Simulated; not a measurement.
The system is LaIn3.

```
La In
1.0
     4.77405    0.00000    0.00000
     0.00000    4.77405    0.00000
     0.00000    0.00000    4.77405
La In
1 3
Direct
  0.00000 0.00000 0.00000
  0.50000 0.50000 0.00000
  0.00000 0.50000 0.50000
  0.50000 0.00000 0.50000
```

The cell comes from a database or a generator and needn't be the stable form of this composition.

Base run:

* Program: an electronic-structure code
* Functional: r2SCAN
* Potentials or basis: all-electron LAPW, scalar-relativistic
* Cutoff: 149 eV (chosen from the basis error)
* Basis error allowed: 0.002 eV/atom
* k mesh: 6 × 6 × 6
* Occupations: fermi-dirac, width 0.05 eV
* Spin: no spin polarisation

Its results: pressure -0.1 GPa.

Task: The run is repeated on the same cell with these changes: functional from r2SCAN to PBEsol. What comes out?

Result: Pressure -2.2 GPa.

Wall time of the runs with 4 atoms in the input: PBEsol band structure, 8.2 s; r2SCAN band structure, 10 s. They ran on 4 threads of Arm Neoverse V1. The times give a sense of scale, and aren't a controlled comparison. The hosts were shared, and the program was a development build.
